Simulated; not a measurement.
# CrN (P-6m2): notebook, part 2 of 2

## 5. Phonons, PBEsol, collinear spin, ferromagnetic start

input.yaml

```yaml
crystal:
  lattice:
    - [2.6717856673, 0.0, 0.0]
    - [-1.3358928337, 2.3138342614, 0.0]
    - [0.0, 0.0, 2.57894308]
  atoms:
    - { symbol: Cr, position: [0.6666666667, 0.3333333333, 0.5], spin: 3.0 }
    - { symbol: "N", position: [0.3333333333, 0.6666666667, 0.0] }
hamiltonian:
  xc: pbesol
  pseudopotentials: { kind: paw }
magnetization:
  spin_polarized: true
kpoints:
  mp_grid: { grid: [8, 8, 7] }
scf:
  occupations: { method: fermi_dirac, width: 0.05 }
phonons:
  method: dfpt
```

Potentials or basis: built-in PAW.

Run with:

```sh
$ dft run input.yaml --threads 2 --pin off --max-ram 5632MiB --backend cpu --events-out ev --progress --plain --runs-dir out
```

The program printed:

```text
Warning: RAYON_NUM_THREADS=2 ignored (pool sized by the plan → 2); use --threads N
zone centre: on kpoints.mp_grid the ground state, and the responses unless they are solved on pairs of k-points, stand on 84 of the mesh's 448 k-points, reduced under 4 symmetry operations, with k and −k counted as one. Each operation leaves every solved displacement unchanged or reverses it
Engine: dft, aarch64-unknown-linux-gnu
Pseudopotentials: kind: paw
Pseudopotential: Cr, paw, valence charge 14, recommended cutoff 420 eV (normal), Cr.paw
Pseudopotential: N, paw, valence charge 5, recommended cutoff 420 eV (normal), N.paw
Functional definition: PBEsol
  exchange = pbesol_x
  correlation = pbesol_c
Crystal: 2 atoms, lattice volume = 15.943 Å³
Basis set: ecut = 420 eV, 315 PW (Γ), exchange–correlation on 36×36×36 points (8 copies of the dense FFT grid, shifted against one another)
Bands: 15, of which v1, the nominal top of the filled ones, is band 10 counted from 1 (9 counted from 0)
Symmetry: 12 space group operations
Space group: P-6m2 (ITA 187), of the structure as read, at distance tolerance 2.5e-5 Å
Magnetic group: BNS 187.209 (UNI 1439), of the structure as read, at distance tolerance 2.5e-5 Å
k-points: 40 of 448 (time reversal used)
Non-local potential: Cr, projectors of the file, l = 0: 3, l = 1: 2, l = 2: 3, l = 3: 1
Non-local potential: N, projectors of the file, l = 0: 2, l = 1: 2, l = 2: 1
PAW form: soft (Blöchl's): semilocal exchange-correlation on the pseudo side does not see the compensation charge
PAW frozen core: Cr, regenerated for the run's functional, and the local potential with it (the file was generated under x = pbe(κ = 0.804, μ = 0.2195149727645171), c = pbe(β = 0.06672455060314922))
PAW frozen core: N, regenerated for the run's functional, and the local potential with it (the file was generated under x = pbe(κ = 0.804, μ = 0.2195149727645171), c = pbe(β = 0.06672455060314922))
PAW one-centre angular grid: Cr, 590 points (default); XC on 64 Gauss nodes
PAW one-centre angular grid: N, 110 points (default); XC on 64 Gauss nodes
Initial density: superposition of atomic densities (chi_scale 0.1, normalization cell, long waves kept (reshape's long-wave potential 0.00 eV rms))
Starting moments: Σ|m| = 3 μB on 1 of 2 sites
Initial wavefunctions: pseudopotential atomic-orbital guess
Functional: x = pbesol(κ = 0.804, μ = 0.12345679012345678), c = pbesol(β = 0.046)
SCF 1 converged in 12 iterations: F = -3729.120301 eV  dr2 = 3.32e-12
Bands: 14, of which v1, the nominal top of the filled ones, is band 10 counted from 1 (9 counted from 0)
k-points: 84 of 448 (irreducible under 4 space group operations, time reversal used)
Initial density: read from a saved state, or passed on in memory by an earlier SCF of this step, an earlier step, the calling program or the single point that the run made first
Stability of the state it starts from, as read at its close in the collinear treatment: not read negative (Ritz values of 1 − χ₀K, real part plus size of imaginary part, from 0.46 to 0.51, by its mixing steps under the symmetry group of the SCF that read it); its run was given moments
iter 1 solved again at ethr=1.14e-9 eV; its pass at ethr=3.10e-3 eV (dr2=2.16e-7 eV) is discarded
SCF iter   1: F=—  HF=-3729.120301 eV  |F-HF|=—  |Δ(HF+E_count)|=         —  Δρ=9.17e-8 (↑9.17e-8 ↓9.17e-8)  dr2=4.25e-12  dr2_m=0.00e0  M=0.000 μB ∫|m|=0.000 μB  β_m=0.30  ethr=1.14e-9  ⟨swp⟩=3.4  Hψ=8559  notcnv=0
preconditioner: auto → none  [metal: Δε(μ)=0.023 eV  Ē_g=10.285 eV  σ=0.050 eV  W_gap=0.11  n_scr=8 (ndim 8)  ℏωp=30.8 eV  f_vac=0.000  D(μ)=1.52/eV (n_scr^D=20)]
SCF iter   2: F=-3729.120301 eV  HF=-3729.120301 eV  |F-HF|=1.82e-12  |Δ(HF+E_count)|=  7.41e-11  Δρ=7.96e-8 (↑7.96e-8 ↓7.96e-8)  dr2=3.22e-12  dr2_m=0.00e0  M=0.000 μB ∫|m|=0.000 μB  ethr=1.00e-12  ⟨swp⟩=6.8  Hψ=5614  notcnv=0
SCF 2 converged in 2 iterations: F = -3729.120301 eV  dr2 = 3.22e-12
DFPT response loops at Γ: preconditioner auto → Kerker (q_TF=auto, 2.809 Å⁻¹) (partly filled bands, converged f_vac=0.000); β = 1.00, the filter's whole step (`scf.mixing.beta` (0.30) is not read by the response loops under this deck's `scf.mixing.preconditioner`; to damp them name `kerker` or `kerker_dos`, under which they read `scf.mixing.beta`, and type it under 1.00, their step now; both keys bind the ground state too); Broyden in place of MSR1
SCF converged after 2 iterations
Magnetization: 0.0000 μB (9.5000 up, 9.5000 down)
Absolute magnetization: 0.0000 μB (∫|ρ↑−ρ↓|)
Spin contamination: 0.0000 ħ² per cell (⟨S²⟩ above its minimum at these occupations)
Per-site moments (μB) at R_I (Å): [(0.0, 0.8293421398039329), (0.0, 0.8293421398039329)]
Free energy (F): -3729.120301 eV
Harris-Foulkes:  -3729.120301 eV  (|F-HF|=1.82e-12)
Internal energy: -3729.108197 eV  (E = F + TS)
E sigma→0 (E₀):  -3729.114249 eV
Entropy (-TS):   -0.012104 eV (-6.052 meV/atom)
Fermi energy:    19.641192 eV
--- Per-component energies (eV) ---
  E_band       = -110.343301
  E_kinetic    = 475.771870
  E_local      = -1302.214189  (includes V_loc(G=0)·N_el)
  E_nonlocal   = 125.191533
  E_hartree    = 551.605348
  E_xc         = -199.559166
  E_vxc        = -255.564450  (∫ρ·V_xc dr)
  E_paw        = -1288.899067  (= ΣΔE_a)
  E_vpaw       = -256.739296  (= ΣTr[D̂ρ^β])
  E_aug_tail   = 0.000484  (compensation charges beyond the density's cutoff)
  E_ewald      = -2091.193108
  E_core_change = 0.188098  (= ΣΔE_core)
  E_smearing   = -0.012104  (= −TS)
  E_closure    = -0.000000  (closes the sum)
  Σ components = -3729.120301   (vs F -3729.120301, Δ=0.00e0)
--- Band table (eV; the first three rows and the last of 168) ---
  k-point 0 ↑: bands = ["-52.8643", "-24.2918", "-24.0103", "-24.0103", "0.8600", "14.9274", "14.9274", "15.4284", "17.0076", "19.8711", "19.8711", "21.9455", "21.9455", "25.4931"]
  k-point 1 ↑: bands = ["-52.8525", "-24.3929", "-24.0014", "-24.0014", "1.2271", "14.1952", "15.1040", "15.1040", "17.7368", "19.2653", "19.2653", "22.1239", "22.1239", "26.0588"]
  k-point 2 ↑: bands = ["-52.8258", "-24.6159", "-23.9812", "-23.9812", "2.1817", "11.9942", "15.5022", "15.5022", "18.4149", "18.4149", "19.0468", "21.9503", "21.9503", "27.3727"]
  k-point 83 ↓: bands = ["-52.7291", "-24.6678", "-24.3516", "-24.1653", "3.9944", "11.6865", "12.0472", "14.5393", "17.7192", "20.7073", "21.1832", "21.4302", "23.6610", "28.6927"]
--- Phonons (Γ-DFPT): 4 representative perturbations + reference, on 84 of 448 k-points (Σ response iterations 12) ---
  k mesh reduced under 4 symmetry operations, with k and −k counted as one. Each operation leaves every solved displacement unchanged or reverses it
  ASR residual: 4.321e-4 → 0.000e0 eV/Å²; symmetrization residual: 1.361e-6 eV/Å²
  ASR residual per site (eV/Å²): 4.32e-4 5.69e-5
  Γ frequencies (cm⁻¹): 0.00 0.00 0.00 564.07 569.71 569.71
  non-analytic LO–TO correction: not included (Born effective charges unavailable; polar crystals: no LO–TO splitting at Γ)
```

It took 12 s on 2 threads of Arm Neoverse V1, shared host; peak memory 0.4 GiB.

What came out:

* Free energy: -3729.1203 eV
* Band gap on the k mesh: none (metal or under the smearing width)
* Net moment: 0.00 μB per cell
* Absolute moment: 0.00 μB per cell
* Highest phonon frequency at Γ: 570 cm⁻¹

Phonon frequencies in cm⁻¹ (negative: imaginary):
```tsv
q point	frequencies
(0.000, 0.000, 0.000)	0 0 0 564 570 570
```

Caveat: the starting moments collapsed, and a magnetic state may lie lower; the PAW data sets come from PBE, with cores solved anew for the run's functional, which leaves a small shift of forces and pressure. With open d or f shells a metallic result of PBEsol can be an artefact of self-interaction; +U or a hybrid may open a gap.

## 6. Elastic constants, PBEsol, collinear spin, ferromagnetic start

input.yaml, as its differences from that of step 5:

```diff
@@ -17,3 +17,7 @@
   occupations: { method: fermi_dirac, width: 0.05 }
-phonons:
-  method: dfpt
+output:
+  forces: true
+  stress: true
+elastic:
+  mode: clamped_ion
+  stencil: two_point
```

Potentials or basis: built-in PAW.

Run with:

```sh
$ dft run input.yaml --threads 2 --pin off --max-ram 5632MiB --backend cpu --events-out ev --progress --plain --runs-dir out
```

The program printed:

```text
Warning: RAYON_NUM_THREADS=2 ignored (pool sized by the plan → 2); use --threads N
[... 7 set-up lines as earlier in the session ...]
Crystal: 2 atoms, lattice volume = 15.943 Å³
Basis set: ecut = 420 eV, 315 PW (Γ), exchange–correlation on 36×36×36 points (8 copies of the dense FFT grid, shifted against one another)
Bands: 15, of which v1, the nominal top of the filled ones, is band 10 counted from 1 (9 counted from 0)
[... 2 set-up lines as earlier in the session ...]
Magnetic group: BNS 187.209 (UNI 1439), of the structure as read, at distance tolerance 2.5e-5 Å
k-points: 40 of 448 (time reversal used)
[... 139 lines left out ...]
       686.986    150.058    145.590      0.000      0.000      0.000
       150.058    686.986    145.590      0.000      0.000      0.000
       148.604    148.604    947.356      0.000      0.000      0.000
        -0.000      0.000     -0.000    173.759      0.000     -0.000
        -0.000      0.000      0.000      0.000    173.759      0.000
         0.000      0.000     -0.000     -0.000     -0.000    268.464
  reference stress σ⁰ (GPa):      9.064      9.064      5.855     -0.000     -0.000     -0.000
  C* (energy form; C + prestress term) asymmetry max|C*_kj − C*_jk| = 1.961e-1 GPa — a small one proves nothing (zero by symmetry where the batch's group is 432, −43m or m−3m); a large one is finite-difference/SCF noise where every solve meets its electron count
  moduli (Voigt/Reuss/Hill, GPa): K = 356.65/349.78/353.21   G = 248.33/229.21/238.77   E = 584.59   ν = 0.224
  mechanically stable: yes (min eigenvalue of sym C = 173.76 GPa)
  strain η (Voigt 11):  stress-route row diagonal C_11 = 686.99 GPa, energy-path curvature d²(F+E_count+ΔE)/dδ²/Ω₀ = 688.18 GPa
         δ    σ_11 (GPa)             F (eV)   n_scf  n_hpsi   n_pw
    -2.000e-3       7.6795       -3729.1219482       9   20641    321
     2.000e-3      10.4274       -3729.1183899       6   17008    324
  strain η (Voigt 33):  stress-route row diagonal C_33 = 947.36 GPa, energy-path curvature d²(F+E_count+ΔE)/dδ²/Ω₀ = 944.97 GPa
         δ    σ_33 (GPa)             F (eV)   n_scf  n_hpsi   n_pw
    -2.000e-3       3.9510       -3729.1212804       9    9608    321
     2.000e-3       7.7404       -3729.1190496       7    8405    327
  strain η (Voigt 23):  stress-route row diagonal C_44 = 173.76 GPa, energy-path curvature d²(F+E_count+ΔE)/dδ²/Ω₀ = 170.48 GPa
         δ    σ_23 (GPa)             F (eV)   n_scf  n_hpsi   n_pw
    -2.000e-3      -0.3475       -3729.1202885       8   31057    321
     2.000e-3       0.3475       -3729.1202885       6   24723    321
```

Wall time 13 s (2 threads of Arm Neoverse V1, shared host); peak memory 0.34 GiB.

What came out:

| Property | Result |
| --- | --- |
| Free energy | -3729.1203 eV |
| Pressure | -8.0 GPa |
| Band gap on the k mesh | none (metal or under the smearing width) |
| Net moment | 0.00 μB per cell |
| Absolute moment | 0.00 μB per cell |
| Voigt bulk modulus | 357 GPa |

Elastic tensor in Voigt notation (GPa, ions clamped, in the Cartesian axes of the cell as first typed):
```
687 150 146   0   0   0
150 687 146   0   0   0
149 149 947   0   0   0
  0   0   0 174   0   0
  0   0   0   0 174   0
  0   0   0   0   0 268
```

Caveat: the cell is more than 3 GPa from zero pressure, which shifts response properties; the starting moments collapsed, and a magnetic state may lie lower; elastic constants of metals need much finer meshes, so these are rough; the pressure holds a Pulay correction of +0.7 GPa for the finite cutoff; the PAW data sets come from PBE, with cores solved anew for the run's functional, which leaves a small shift of forces and pressure. With open d or f shells a metallic result of PBEsol can be an artefact of self-interaction; +U or a hybrid may open a gap.

## 7. Band structure, r2SCAN, collinear spin, ferromagnetic start

input.yaml

```yaml
crystal:
  lattice:
    - [2.6717856673, 0.0, 0.0]
    - [-1.3358928337, 2.3138342614, 0.0]
    - [0.0, 0.0, 2.57894308]
  atoms:
    - { symbol: Cr, position: [0.6666666667, 0.3333333333, 0.5], spin: 3.0 }
    - { symbol: "N", position: [0.3333333333, 0.6666666667, 0.0] }
hamiltonian:
  xc: r2scan
  pseudopotentials: { kind: paw }
magnetization:
  spin_polarized: true
kpoints:
  mp_grid: { grid: [11, 11, 10] }
  band_path:
    path:
      - [[0.0, 0.0, 0.0], [0.5, 0.0, 0.0], [0.3333333333, 0.3333333333, 0.0], [0.0, 0.0, 0.0], [0.0, 0.0, 0.5], [0.5, 0.0, 0.5], [0.3333333333, 0.3333333333, 0.5], [0.0, 0.0, 0.5]]
      - [[0.5, 0.0, 0.5], [0.5, 0.0, 0.0]]
      - [[0.3333333333, 0.3333333333, 0.0], [0.3333333333, 0.3333333333, 0.5]]
    npoints: 14
scf:
  occupations: { method: fermi_dirac, width: 0.05 }
  n_extra_bands: 6
output:
  forces: true
  stress: true
  eigenvalues: true
  fatbands: false
```

Run with:

```sh
$ dft run input.yaml --threads 2 --pin off --max-ram 5632MiB --backend cpu --events-out ev --progress --plain --runs-dir out
```

It took 18 s on 2 threads of Arm Neoverse V1, shared host; peak memory 0.37 GiB.

The run converged. Its results:

```
Free energy            : -3768.5118 eV
Pressure               : -0.6 GPa
Band gap on the k mesh : none (metal or under the smearing width)
Net moment             : 0.45 μB per cell
Absolute moment        : 0.62 μB per cell
Site moments           : Cr +0.47; N -0.08 μB
```

Stress tensor (GPa, compression positive):
```
 0.05  0.00  0.00
 0.00  0.05  0.00
 0.00  0.00 -1.82
```

Levels at the corners of the path, in eV from the Fermi level:
Spin up:
```csv
point,band 8,band 9,band 10,band 11,band 12,band 13
Γ,-4.41,-2.76,-0.22,-0.22,2.25,2.25
M,-3.97,-3.52,-0.60,0.80,1.01,3.17
K,-5.37,-1.39,-1.19,-0.30,0.25,3.97
Γ,-4.41,-2.76,-0.22,-0.22,2.25,2.25
A,-4.21,-1.88,-1.88,0.52,1.61,1.61
L,-6.29,-1.50,0.58,0.98,1.92,3.97
H,-5.10,-1.91,0.72,1.19,2.57,4.18
A,-4.21,-1.88,-1.88,0.52,1.61,1.61
L,-6.29,-1.50,0.58,0.98,1.92,3.97
M,-3.97,-3.52,-0.60,0.80,1.01,3.17
K,-5.37,-1.39,-1.19,-0.30,0.25,3.97
H,-5.10,-1.91,0.72,1.19,2.57,4.18
```
Spin down:
| point | band 7 | band 8 | band 9 | band 10 | band 11 | band 12 |
| --- | --- | --- | --- | --- | --- | --- |
| Γ | -4.88 | -4.21 | -2.90 | 0.76 | 0.76 | 2.52 |
| M | -5.16 | -3.66 | -3.62 | 0.36 | 1.43 | 1.45 |
| K | -7.31 | -5.12 | -0.72 | -0.48 | -0.09 | 0.86 |
| Γ | -4.88 | -4.21 | -2.90 | 0.76 | 0.76 | 2.52 |
| A | -3.93 | -3.93 | -1.27 | -1.27 | 0.76 | 2.04 |
| L | -7.51 | -6.04 | -1.25 | 1.29 | 1.36 | 2.66 |
| H | -7.86 | -5.21 | -1.44 | 1.05 | 2.05 | 3.12 |
| A | -3.93 | -3.93 | -1.27 | -1.27 | 0.76 | 2.04 |
| L | -7.51 | -6.04 | -1.25 | 1.29 | 1.36 | 2.66 |
| M | -5.16 | -3.66 | -3.62 | 0.36 | 1.43 | 1.45 |
| K | -7.31 | -5.12 | -0.72 | -0.48 | -0.09 | 0.86 |
| H | -7.86 | -5.21 | -1.44 | 1.05 | 2.05 | 3.12 |

Caveat: the magnetic or orbital state may not be the lowest; a cell with one magnetic atom can't hold antiferromagnetic order, which such compounds often take; the PAW data sets come from PBE, with cores solved anew for the run's functional, which leaves a small shift of forces and pressure. With open d or f shells a metallic result of r2SCAN can be an artefact of self-interaction; +U or a hybrid may open a gap.
